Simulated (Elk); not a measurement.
**Rb: Fourier components of the all-electron density**

```
CELL_PARAMETERS angstrom
0.00000 3.63988 3.63988
3.63988 0.00000 3.63988
3.63988 3.63988 0.00000
ATOMIC_POSITIONS crystal
Rb 0.00000 0.00000 0.00000
```

The cell is the one relaxed in the Materials Project (mp-12628), not relaxed further here; entries there can be hypothetical.

Computed with DFT, PBE, all-electron APW+lo, Dirac cores, scalar-relativistic bands (Elk 11.2.3 with local patches).

Numerical set-up: a Γ-centred 7×7×7 k mesh, Fermi–Dirac smearing of 0.0544 eV, R·Kmax = 8 on the mean sphere radius, lmax = 10, no spin polarisation; local orbitals for empty d or f shells were added to the species files; no run of a second program bears this one out, and levels, gaps and moments can depend on Elk's basis and start.

|F| is in electrons for the cell listed above (1 atom), for atoms at rest (no thermal factor, no anomalous dispersion); h k l refer to that cell's reciprocal vectors, one member of each set of equal d and |F|.

```tsv
h k l	count	d (Å)	sin θ/λ (1/Å)	F modulus (e)
0 1 0	8	4.2030	0.119	?
1 0 1	6	3.6399	0.137	32.25
2 1 1	12	2.5738	0.194	29.65
1 0 2	24	2.1949	0.228	28.13
0 2 0	8	2.1015	0.238	27.68
0 2 2	6	1.8199	0.275	26.14
2 -1 0	24	1.6701	0.299	25.19
2 1 -1	24	1.6278	0.307	24.90
1 1 -2	24	1.4860	0.336	23.87
3 0 0	32	1.4010	0.357	23.21
2 -2 0	12	1.2869	0.389	22.25
1 -1 3	48	1.2305	0.406	21.74
1 1 4	30	1.2133	0.412	21.58
1 4 3	24	1.1510	0.434	20.98
0 4 1	24	1.1102	0.450	20.57
2 4 4	24	1.0975	0.456	?
0 0 4	8	1.0507	0.476	19.94
3 0 -2	48	1.0194	0.490	19.59
2 -3 -1	24	1.0095	0.495	19.47
2 1 5	48	0.9728	0.514	?
```

(1) Fill in the row 0 1 0.

(2) Fill in the row 2 1 5.

(3) Fill in the row 2 4 4.

(4) What is F(000)?

Answers

(1) |F| = 33.06 e.

(2) |F| = 19.04 e.

(3) |F| = 20.44 e.

(4) The number of electrons in the cell, 37.

The Elk run behind this took 2.6 min of wall time on one thread of Arm Neoverse N1. The command was `OMP_NUM_THREADS=1 elk`. The host was shared with other jobs.
